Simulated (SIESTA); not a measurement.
# WN2 under changes of volume

One of the cells (13.180 Å³/atom); the others are scaled copies at fixed shape and fractional positions:

```
W N
1.0
     1.44500    0.83427    5.46667
    -1.44500    0.83427    5.46667
     0.00000   -1.66854    5.46667
W N
1 2
Direct
  0.00000 0.00000 0.00000
  0.82300 0.82300 0.82300
  0.17700 0.17700 0.17700
```

* Program: SIESTA 5.4.2
* Functional: PBEsol
* Potentials or basis: PseudoDojo 0.4 standard (PBEsol files)
* Basis: DZP (energy shift 0.003 Ry; two zetas on semicore shells)
* Grid cutoff: 800 Ry
* Energy shift: 0.003 Ry
* k mesh: 11 × 11 × 11
* Occupations: fermi-dirac, width 0.05 eV
* Spin: no spin polarisation

```csv
volume (Å³/atom),energy over the lowest point (meV/atom),pressure (GPa),largest force (eV/Å)
12.390,0.00,-15.4,0.653
12.653,?,?,?
12.917,59.43,-20.6,0.461
13.180,95.11,-22.8,0.377
13.444,134.24,-24.7,0.298
13.708,176.38,-26.4,0.225
13.971,221.19,-27.9,0.155
```

Task: What does the run at 12.653 Å³/atom give?

Result: Energy over the lowest point 27.60 meV/atom; pressure -18.1 GPa; largest force 0.551 eV/Å.

Worked out: A Birch-Murnaghan fit of order 3 (a polynomial in V^(-2/3)) to the other rows has no minimum within the range. It gives 27.54 meV/atom at 12.653 Å³/atom, against the run's 27.60, and -dE/dV = -18.1 GPa, against -18.1.

Energies are extrapolated to zero smearing.

Caveats: short orbitals over semicore shells can move pressures by several GPa; the basis of atomic orbitals isn't converged, which shifts pressures, moduli and gaps.

Run times: 6 of the runs behind this (PBEsol single point; inputs of 3 atoms) needed 3.3 to 3.9 min of wall time each (median 3.5 min), on one thread of Arm Neoverse V1. Launch command of the longest: `siesta < WN2.fdf > WN2.out 2>&1`. The hosts were shared with other jobs, which can slow a run.
